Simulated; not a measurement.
## Field gradients at the nuclei in Ba6HfO8

The cell is a computed structure from the Materials Project (it need not be an observed phase), atoms as given.

Space group Fm-3m (No. 225); a = 10.8833 Å.

```
site  Wyckoff  site symmetry       x       y       z
  Ba      24d           m.mm  0.0000  0.2500  0.2500
  Hf       4a           m-3m  0.0000  0.0000  0.0000
  O8      24e           4m.m  0.1985  0.5000  0.5000
  O9       8c           -43m  0.2500  0.2500  0.2500
```

One atom of each set is listed; the run and its k-mesh use a cell of 15 atoms with edges of 7.70, 7.70, 7.70 Å.

Computed with an electronic-structure code: DFT, PBE, plane waves and PAW, scalar-relativistic, 420 eV cutoff, Γ-centred 4×4×4 k-points, Fermi–Dirac smearing 0.02 eV.

V_zz is the principal component of the electric field gradient with the largest magnitude, η = (V_xx − V_yy)/V_zz and C_Q = eQV_zz/h.

Ba-137: I = 3/2, Q = 236.0 mb; Hf-177: I = 7/2, Q = 3365 mb; ¹⁷O: I = 5/2, Q = -25.58 mb. Nuclear quadrupole moments: year-2017 set (Pyykkö).

(1) What field gradients does the calculation give at each kind of site?

Results:

(1) 

| site | atoms | first shell | V_zz (10²¹ V/m²) | η | C_Q (MHz) |
| --- | --- | --- | --- | --- | --- |
| Ba | 6 | 6 O at 2.72–2.78 Å | 17.88 | 0.67 | 102 |
| Hf | 1 | 6 O at 2.16 Å | 0.00 | – | 0 |
| O8 | 6 | 1 Hf at 2.16 Å; also 4 Ba at 2.78 Å | 1.20 | 0.00 | -0.743 |
| O9 | 2 | 6 Ba at 2.72 Å | 0.00 | – | 0 |

An axis of threefold or higher order runs through O8, so V_zz lies along it and η is zero. Hf and O9 sit on a cubic site, where every gradient vanishes.

Without spin–orbit coupling the gradients at and beside Hf can be off by some per cent, at some sites by more.

Time and hardware: a run of the calculation behind this (15 atoms in its input) took 20 s (wall time) on one thread of Intel Xeon Platinum 8488C (Sapphire Rapids). Command: `dft run input.yaml --threads 1 --pin off --max-ram 2560MiB --backend cpu --events-out ev --progress --plain --runs-dir out`. The host was shared, and the program was a development build.
